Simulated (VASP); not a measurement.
## VSe2: relaxation of cell and atoms with LDA

VSe2, a slab with vacuum:

```
Se V
1.0
     3.35500    0.00000    0.00000
    -1.67750    2.90552    0.00000
     0.00000    0.00000   27.20100
Se V
4 2
Direct
  0.66667 0.33333 0.33087
  0.33333 0.66667 0.44362
  0.66667 0.33333 0.55638
  0.33333 0.66667 0.66913
  0.00000 0.00000 0.38725
  0.00000 0.00000 0.61275
```

```yaml
Program: VASP 6.6.1
Task: relaxation of cell and atoms
Functional: LDA
Potentials_or_basis: VASP PAW LDA potentials, release 64 (Se, V_sv)
Cutoff: 600 eV
k_mesh: 12 × 12 × 1
Occupations: gaussian, width 0.03 eV
Spin: collinear spin, ferromagnetic start
Starting_moments: "[0.0, 0.0, 0.0, 0.0, 2.0, 2.0] μB"
Further_INCAR_settings: ALGO = Normal; EDIFF = 1e-06; AMIX = 0.2; BMIX = 0.0001; IBRION = 2; EDIFFG = -0.01; NSW = 90; ISIF = 3
```

The relaxed volume is 41.19 Å³/atom, the relaxed cell is a = 3.239 Å, b = 3.239 Å, c = 27.201 Å, α = 90.00°, β = 90.00°, γ = 120.00° and the space group after relaxing (to 0.05 Å) is P-3m1 (No. 164). The energy gained by relaxing is 30.0 meV/atom and the ionic steps are 22. The largest force after relaxing is 0.006 eV/Å and the band gap on the k mesh is none (metal or under the smearing width). The net moment is 0.00 μB per cell and the valence electrons inside the program's atomic spheres are Se 3.87, 3.89; V 11.63.

Forces on the atoms (eV/Å):
```
Se   0.000  0.000  0.001
Se   0.000  0.000  0.001
Se   0.000  0.000 -0.001
Se   0.000  0.000 -0.001
V    0.000  0.000 -0.006
V    0.000  0.000  0.006
```

Step by step:
```tsv
step	energy change (eV)	largest force (eV/Å)	pressure (GPa)	volume (Å³)
1	0.0000	0.1731	-2.10	265.16
2	-0.1207	0.6291	1.40	246.03
3	-0.1362	0.4646	0.43	250.53
4	-0.1641	0.2917	0.21	248.17
5	-0.1716	0.1787	0.04	246.18
6	-0.1732	0.1291	-0.20	246.64
7	-0.1739	0.0274	-0.12	246.47
8	-0.1741	0.0321	-0.09	246.32
9	-0.1742	0.0566	0.01	245.84
10	-0.1743	0.0568	0.02	245.84
11	-0.1744	0.0528	0.03	245.83
12	-0.1747	0.0481	0.03	245.81
13	-0.1752	0.0399	0.05	245.78
14	-0.1762	0.0222	0.02	245.70
15	-0.1774	0.0421	0.02	245.56
16	-0.1774	0.1029	0.06	245.27
17	-0.1779	0.0708	0.05	245.43
18	-0.1786	0.0701	-0.01	245.87
19	-0.1791	0.0785	-0.16	246.74
20	-0.1796	0.0575	-0.09	246.88
21	-0.1799	0.0322	0.00	247.12
22	-0.1800	0.0055	-0.02	247.13
```

Final structure:
```yaml
crystal:
  lattice:
    - [3.23895, 0.00000, 0.00000]
    - [-1.61947, 2.80501, 0.00000]
    - [0.00000, 0.00000, 27.20100]
  atoms:
    - { symbol: Se, position: [0.66667, 0.33333, 0.33275] }
    - { symbol: Se, position: [0.33333, 0.66667, 0.44791] }
    - { symbol: Se, position: [0.66667, 0.33333, 0.55209] }
    - { symbol: Se, position: [0.33333, 0.66667, 0.66725] }
    - { symbol: V, position: [0.00000, 0.00000, 0.39091] }
    - { symbol: V, position: [0.00000, 0.00000, 0.60909] }
```

Levels at points of the mesh, in eV from the Fermi level:
Spin up:
```tsv
k point	band 21	band 22	band 23	band 24	band 25	band 26	band 27	band 28	band 29	band 30
(0.00, 0.00, 0.00)	-0.18	-0.03	-0.03	-0.02	-0.02	0.56	1.12	1.12	1.25	1.25
(0.50, 0.00, 0.00)	-2.51	-1.96	-0.94	-0.93	-0.70	-0.67	1.00	1.00	1.50	1.50
```
Spin down:
```tsv
k point	band 23	band 24	band 25	band 26	band 27	band 28
(0.00, 0.00, 0.00)	-0.03	-0.02	-0.02	0.56	1.12	1.12
(0.50, 0.00, 0.00)	-0.94	-0.93	-0.70	-0.67	1.00	1.00
```

It took 41 min on 2 MPI ranks on Intel(R) Xeon(R) Platinum 8488C (Sapphire Rapids), on a shared host, peak memory 0.58 GiB a rank.

With open d or f shells a metallic result of LDA can be an artefact of self-interaction; +U or a hybrid may open a gap. Zero-point motion and thermal expansion aren't in these numbers.
